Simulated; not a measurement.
**O-17 NMR of the central transition in Bi2O3**

Cell: a Materials Project structure (computed, not necessarily an observed phase), atoms as given.

Space group Fd-3m:1 (No. 227); a = 11.2386 Å.

| site | Wyckoff | site symmetry | x | y | z |
| --- | --- | --- | --- | --- | --- |
| Bi | 32e | .3m | 0.6216 | 0.6216 | 0.3784 |
| O | 48f | 2.mm | 0.2500 | 0.2500 | 0.5497 |

One atom of each set is listed; the run and its k-mesh use a cell of 20 atoms with edges of 7.95, 7.95, 7.95 Å.

Method: Kohn–Sham DFT, PBE, plane waves and PAW, scalar-relativistic, 420 eV cutoff, Γ-centred 3×3×3 k-points, Fermi–Dirac smearing 0.02 eV.

O-17 has I = 5/2 and Q = -25.58 mb (Pyykkö 2018); at 11.7 T its Larmor frequency is ν₀ = 67.6 MHz. Only the quadrupole interaction is simulated: positions count from each site's isotropic chemical shift, and shift anisotropy, dipolar and J coupling are left out.

Simulated pattern of one O site (static powder, Gaussian broadening 0.7 kHz):

```
offset (kHz)  height
      -18.28       0
      -17.06      12
      -15.83      34
      -14.61      36
      -13.38      38
      -12.16      40
      -10.93      43
       -9.71      46
       -8.48      49
       -7.26      53
       -6.03      59
       -4.81      68
       -3.58      85
       -2.36     100
       -1.13      84
        0.09      83
        1.32      85
        2.54      97
        3.77      48
        5.00      38
        6.22      34
        7.45      31
        8.67      11
        9.90       0
```

(1) Which |C_Q| and η does the pattern imply?

Results:

(1) The pattern spans 25.4 kHz before broadening and its centre of gravity is at -3.45 kHz, which fixes P_Q; the places of the horns and steps fix η. That gives P_Q = 6.23 MHz, |C_Q| = 5.75 MHz and η = 0.72. The sign of C_Q can't be read from the pattern.

At O V_zz stands upright on the plane of its two bonds (within 1°).

Without spin–orbit coupling the gradients at and beside Bi can be off by some per cent, at some sites by more.

Hardware: 1 thread of Intel Xeon Platinum 8375C CPU @ 2.90GHz (Ice Lake) (x86_64; 2 cores open to the job, memory cap 2.5 GiB, no GPU), a shared host with a load of 0.7 a core. Wall time 12 s, CPU time 12 s, peak memory 0.78 GiB.
